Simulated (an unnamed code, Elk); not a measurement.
NaCl: Kohn–Sham core eigenvalues

```yaml
crystal:
  lattice:
    - [0.00000, 2.83175, 2.83175]
    - [2.83175, 0.00000, 2.83175]
    - [2.83175, 2.83175, 0.00000]
  atoms:
    - { symbol: Na, position: [0.00000, 0.00000, 0.00000] }
    - { symbol: Cl, position: [0.50000, 0.50000, 0.50000] }
```

Atoms are numbered in the order listed.

Structure: COD 4320809, as refined from experiment and not relaxed. It was measured hot, at 423 K.

Computed with DFT, PBE, all-electron APW+lo, Dirac cores, scalar-relativistic bands (Elk 11.2.3 with local patches).

Numerical set-up: a Γ-centred 9×9×9 k mesh, Fermi–Dirac smearing of 0.0136 eV, R·Kmax = 8 on the mean sphere radius, lmax = 10, no spin polarisation; local orbitals for empty d or f shells were added to the species files; the unnamed code's LAPW agrees with Elk's plain run of this crystal within 0.15 eV in the gap (where the two part, Elk's levels and gaps are left out).

Levels are Kohn–Sham eigenvalues in eV below the valence-band top. Cores are solved by the Dirac equation on point nuclei, without Breit or QED terms; the bands are scalar-relativistic. These are initial-state values: measured binding energies are usually larger (except deep s levels of the heaviest atoms), while splittings and shifts carry over better.

Na1 (sphere radius 2.20 bohr, 10.03 e inside): 1s 1025.79

Q: List the core levels of Cl2.

A: 1s 2741.8, 2s 243.47, 2p1/2 183.53, 2p3/2 181.83.

Q: What are the spin–orbit splittings of the core shells of Cl2?

A: 2p 1.7 eV.

Wall times with 2 atoms in the input: unnamed code, 6.7 s on one thread (processor not recorded). The times give a sense of scale. Some hosts were shared, so the times are rough. The unnamed code was a development build.
